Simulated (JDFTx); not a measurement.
# TaSe2 (P-3m1) in JDFTx: reference runs, part 2 of 2

JDFTx 1.7.0 (patched build). Earlier steps stand in the parts before.

**3. Single point, PBE (atoms moved at random, drawn with an rms of 0.05 Å)**

TaSe2.in

```
lattice \
    6.6326508515    -3.3163254259     0.0000000000 \
    0.0000000000     5.7440441319     0.0000000000 \
    0.0000000000     0.0000000000    12.4714343589
coords-type Lattice
ion Ta    -0.0171490000    -0.0095960000    -0.0028050000 1
ion Se     0.3255340000     0.6785160000     0.2446130000 1
ion Se     0.6671600000     0.3348270000     0.7543630000 1

ion-species pseudo/Ta.upf
ion-species pseudo/Se.upf
elec-cutoff 43 344
elec-ex-corr gga-PBE
kpoint-folding 9 9 4
elec-smearing Fermi 0.0018374661
elec-n-bands 30
electronic-SCF nIterations 100 energyDiffThreshold 1e-09
electronic-minimize nIterations 30 energyDiffThreshold 1e-7
converge-empty-states yes
forces-output-coords Cartesian

dump-name run.$VAR
dump End Ecomponents EigStats BandEigs Kpoints Forces Stress
```

Potentials or basis: PseudoDojo-SR-PBE-0.5-standard.

Launch:

```sh
$ jdftx -c 1 -i TaSe2.in -o TaSe2.out
```

Standard output:

```text
*************** JDFTx 1.7.0 (patched build) ***************

Input parsed successfully to the following command list (including defaults):
[... the input with its defaults ...]

---------- Setting up symmetries ----------

Found 24 point-group symmetries of the bravais lattice
Found 1 space-group symmetries with basis
Applied RMS atom displacement 0 bohrs to make symmetries exact.

---------- Initializing the Grid ----------
R =
[      6.63265     -3.31633            0  ]
[            0      5.74404            0  ]
[            0            0      12.4714  ]
unit cell volume = 475.14
G =
[   0.947311    0.54693         -0  ]
[          0    1.09386          0  ]
[          0         -0   0.503806  ]
Minimum fftbox size, Smin = [  56  56  108  ]
Chosen fftbox size, S = [  56  56  108  ]

---------- Initializing tighter grid for wavefunction operations ----------
R =
[      6.63265     -3.31633            0  ]
[            0      5.74404            0  ]
[            0            0      12.4714  ]
unit cell volume = 475.14
G =
[   0.947311    0.54693         -0  ]
[          0    1.09386          0  ]
[          0         -0   0.503806  ]
Minimum fftbox size, Smin = [  40  40  76  ]
Chosen fftbox size, S = [  40  40  80  ]

---------- Exchange Correlation functional ----------
Initalized PBE GGA exchange.
Initalized PBE GGA correlation.

---------- Setting up pseudopotentials ----------
Width of ionic core gaussian charges (only for fluid interactions / plotting) set to 0

Reading pseudopotential file 'pseudo/Ta.upf':
  'Ta' pseudopotential, 'PBE' functional
  Generated using ONCVPSP code by D. R. Hamann
  13 valence electrons, 4 orbitals, 8 projectors, 1001 radial grid points, with lMax = 3
    5S    l: 0   occupation:  2.0   eigenvalue: -2.682802
    5P    l: 1   occupation:  6.0   eigenvalue: -1.447891
    5D    l: 2   occupation:  3.0   eigenvalue: -0.131962
    6S    l: 0   occupation:  2.0   eigenvalue: -0.200010
  Core radius for overlap checks: 2.22 bohrs.

Reading pseudopotential file 'pseudo/Se.upf':
  'Se' pseudopotential, 'PBE' functional
  Generated using ONCVPSP code by D. R. Hamann
  16 valence electrons, 3 orbitals, 6 projectors, 1001 radial grid points, with lMax = 2
    3D    l: 2   occupation: 10.0   eigenvalue: -1.952304
    4S    l: 0   occupation:  2.0   eigenvalue: -0.635300
    4P    l: 1   occupation:  4.0   eigenvalue: -0.239292
  Core radius for overlap checks: 1.83 bohrs.

Initialized 2 species with 3 total atoms.

Folded 1 k-points by 9x9x4 to 324 k-points.

---------- Setting up k-points, bands, fillings ----------
Adding inversion symmetry to k-mesh for non-inversion-symmetric unit cell.
Reduced to 163 k-points under symmetry.
Computing the number of bands and number of electrons
Calculating initial fillings.
nElectrons:  45.000000   nBands: 30   nStates: 163

----- Setting up reduced wavefunction bases (one per k-point) -----
average nbasis = 6399.120 , ideal nbasis = 6399.087

---------- Setting up ewald sum ----------
Optimum gaussian width for ewald sums = 2.592171 bohr.
Real space sum over 1183 unit cells with max indices [  6  6  3  ]
Reciprocal space sum over 2299 terms with max indices [  5  5  9  ]

---------- Allocating electronic variables ----------
Initializing wave functions:  linear combination of atomic orbitals
Note: number of bands (30) exceeds available atomic orbitals (28)
Ta pseudo-atom occupations:   s ( 2 2 )  p ( 6 )  d ( 3 )
Se pseudo-atom occupations:   s ( 2 )  p ( 4 )  d ( 10 )
	FillingsUpdate:  mu: +0.359557406  nElectrons: 45.000000
LCAOMinimize: Iter:   0  F: -281.6984776604153353  |grad|_K:  2.043e-03  alpha:  1.000e+00
	FillingsUpdate:  mu: +0.372777266  nElectrons: 45.000000
LCAOMinimize: Iter:   1  F: -281.7420663048698657  |grad|_K:  1.298e-03  alpha:  8.348e-02  linmin: -2.560e-01  cgtest:  9.318e-01
LCAOMinimize: Encountered beta<0, resetting CG.
[... 17 lines of inner loops ...]
LCAOMinimize: Iter:   8  F: -281.7665431680945289  |grad|_K:  3.683e-07  alpha:  2.664e-01  linmin:  1.331e-04  cgtest:  1.800e-03
	FillingsUpdate:  mu: +0.410421293  nElectrons: 45.000000
LCAOMinimize: Iter:   9  F: -281.7665431740102804  |grad|_K:  2.611e-07  alpha:  5.946e-01  linmin:  9.505e-05  cgtest: -2.075e-04
LCAOMinimize: Converged (|Delta F|<1.000000e-06 for 2 iters).

-------- Electronic minimization -----------
Will mix electronic density at each iteration.
	FillingsUpdate:  mu: +0.410421293  nElectrons: 45.000000
	FillingsUpdate:  mu: +0.398479769  nElectrons: 45.000000
SCF: Cycle:  0   F: -281.812594696391329   dF: -4.605e-02   |Residual|: 1.184e-01   |deigs|: 7.981e-02
	FillingsUpdate:  mu: +0.404653791  nElectrons: 45.000000
SCF: Cycle:  1   F: -281.882810919604481   dF: -7.022e-02   |Residual|: 6.066e-02   |deigs|: 1.055e-02
	FillingsUpdate:  mu: +0.402897267  nElectrons: 45.000000
SCF: Cycle:  2   F: -281.888483234631622   dF: -5.672e-03   |Residual|: 2.344e-02   |deigs|: 6.055e-03
	FillingsUpdate:  mu: +0.405196840  nElectrons: 45.000000
SCF: Cycle:  3   F: -281.890605545205290   dF: -2.122e-03   |Residual|: 9.918e-03   |deigs|: 1.546e-03
	FillingsUpdate:  mu: +0.406091845  nElectrons: 45.000000
SCF: Cycle:  4   F: -281.890672298734842   dF: -6.675e-05   |Residual|: 3.685e-03   |deigs|: 1.220e-03
	FillingsUpdate:  mu: +0.406725694  nElectrons: 45.000000
SCF: Cycle:  5   F: -281.890699513547702   dF: -2.721e-05   |Residual|: 1.321e-03   |deigs|: 7.272e-04
	FillingsUpdate:  mu: +0.406859677  nElectrons: 45.000000
SCF: Cycle:  6   F: -281.890701122413589   dF: -1.609e-06   |Residual|: 4.286e-04   |deigs|: 1.895e-04
	FillingsUpdate:  mu: +0.406911888  nElectrons: 45.000000
SCF: Cycle:  7   F: -281.890702189896331   dF: -1.067e-06   |Residual|: 1.264e-04   |deigs|: 6.183e-05
	FillingsUpdate:  mu: +0.406900278  nElectrons: 45.000000
SCF: Cycle:  8   F: -281.890702401517672   dF: -2.116e-07   |Residual|: 6.422e-05   |deigs|: 2.230e-05
	FillingsUpdate:  mu: +0.406903128  nElectrons: 45.000000
SCF: Cycle:  9   F: -281.890702506102855   dF: -1.046e-07   |Residual|: 4.006e-05   |deigs|: 1.207e-05
	FillingsUpdate:  mu: +0.406902165  nElectrons: 45.000000
SCF: Cycle: 10   F: -281.890702547237083   dF: -4.113e-08   |Residual|: 1.483e-05   |deigs|: 8.196e-06
	FillingsUpdate:  mu: +0.406900395  nElectrons: 45.000000
SCF: Cycle: 11   F: -281.890702567514495   dF: -2.028e-08   |Residual|: 1.164e-05   |deigs|: 6.807e-06
	FillingsUpdate:  mu: +0.406900708  nElectrons: 45.000000
SCF: Cycle: 12   F: -281.890702575658224   dF: -8.144e-09   |Residual|: 4.208e-06   |deigs|: 7.822e-06
	FillingsUpdate:  mu: +0.406900419  nElectrons: 45.000000
SCF: Cycle: 13   F: -281.890702580395669   dF: -4.737e-09   |Residual|: 3.690e-06   |deigs|: 5.189e-06
	FillingsUpdate:  mu: +0.406899798  nElectrons: 45.000000
SCF: Cycle: 14   F: -281.890702581944140   dF: -1.548e-09   |Residual|: 2.174e-06   |deigs|: 2.544e-06
	FillingsUpdate:  mu: +0.406899746  nElectrons: 45.000000
SCF: Cycle: 15   F: -281.890702583228574   dF: -1.284e-09   |Residual|: 1.620e-06   |deigs|: 3.199e-06
	FillingsUpdate:  mu: +0.406899520  nElectrons: 45.000000
SCF: Cycle: 16   F: -281.890702583523762   dF: -2.952e-10   |Residual|: 4.738e-07   |deigs|: 1.363e-06
	FillingsUpdate:  mu: +0.406899485  nElectrons: 45.000000
SCF: Cycle: 17   F: -281.890702583769041   dF: -2.453e-10   |Residual|: 4.662e-07   |deigs|: 2.023e-06
SCF: Converged (|Delta E|<1.000000e-09 for 2 iters).

Setting wave functions to eigenvectors of Hamiltonian
Converging empty states (this may take a while): |deigs|: 2.289e-05

# Stress tensor in Cartesian coordinates [Eh/a0^3]:
[ -4.95168e-05  1.63062e-05  -4.0139e-05  ]
[  1.63062e-05 -3.47709e-05  2.26708e-05  ]
[  -4.0139e-05  2.26708e-05 -0.000128982  ]

# Ionic positions in lattice coordinates:
ion Ta  -0.017149000000000  -0.009596000000000  -0.002805000000000 1
ion Se   0.325534000000000   0.678516000000000   0.244613000000000 1
ion Se   0.667160000000000   0.334827000000000   0.754363000000000 1

# Forces in Cartesian coordinates:
force Ta   0.002345158598722   0.005753071183211   0.006025181103886 1
force Se   0.002027793037446  -0.004650474590823   0.006129658233896 1
force Se  -0.004371538709557  -0.001113268801940  -0.012154234356432 1

# Energy components:
   Eewald =     -165.4753975947912750
       EH =       89.8437731446887398
     Eloc =     -241.1730516187162721
      Enl =     -101.5386977023331383
      Exc =      -63.2360863396939337
 Exc_core =       25.7713583399761319
       KE =      173.9180259971311955
-------------------------------------
     Etot =     -281.8900757737385447
       TS =        0.0006268100305164
-------------------------------------
        F =     -281.8907025837690412

IonicMinimize: Iter:   0  F: -281.890702583769041  |grad|_K:  5.834e-03
IonicMinimize: None of the convergence criteria satisfied after 0 iterations.

#--- Lowdin population analysis ---
# oxidation-state Ta +0.462
# oxidation-state Se -0.150 -0.141

Dumping 'run.eigStats' ...
	eMin: -2.124384 at state 1 ( [ +0.000000 +0.000000 +0.250000 ] spin 0 )
	HOMO: +0.406817 at state 123 ( [ +0.333333 -0.111111 +0.000000 ] spin 0 )
	mu  : +0.406899
	LUMO: +0.406979 at state 23 ( [ +0.111111 +0.111111 +0.000000 ] spin 0 )
	eMax: +0.740893 at state 1 ( [ +0.000000 +0.000000 +0.250000 ] spin 0 )
	HOMO-LUMO gap: +0.000161
	Optical gap  : +0.009240 at state 0 ( [ +0.000000 +0.000000 +0.000000 ] spin 0 )
Done!
```

Results:

- Free energy: -7670.6368 eV
- Pressure: 2.1 GPa
- Largest force: 0.667 eV/Å
- Band gap on the k mesh: none (metal or under the smearing width)
- Loewdin charges: Ta +0.46; Se -0.15, -0.14 e

Forces on the atoms (eV/Å):
```
Ta   0.121  0.296  0.310
Se   0.104 -0.239  0.315
Se  -0.225 -0.057 -0.625
```

Stress tensor (GPa, compression positive):
```
 1.46 -0.48  1.18
-0.48  1.02 -0.67
 1.18 -0.67  3.79
```

Levels at points of the mesh, in eV from the Fermi level:
| k point | band 21 | band 22 | band 23 | band 24 | band 25 | band 26 |
| --- | --- | --- | --- | --- | --- | --- |
| (0.00, 0.00, 0.00) | -0.30 | -0.29 | -0.02 | 0.24 | 0.27 | 3.79 |
| (0.00, 0.00, 0.50) | -0.36 | -0.35 | 0.17 | 0.25 | 0.73 | 4.01 |

Caveat: the atomic charges don't sum to the cell's charge.
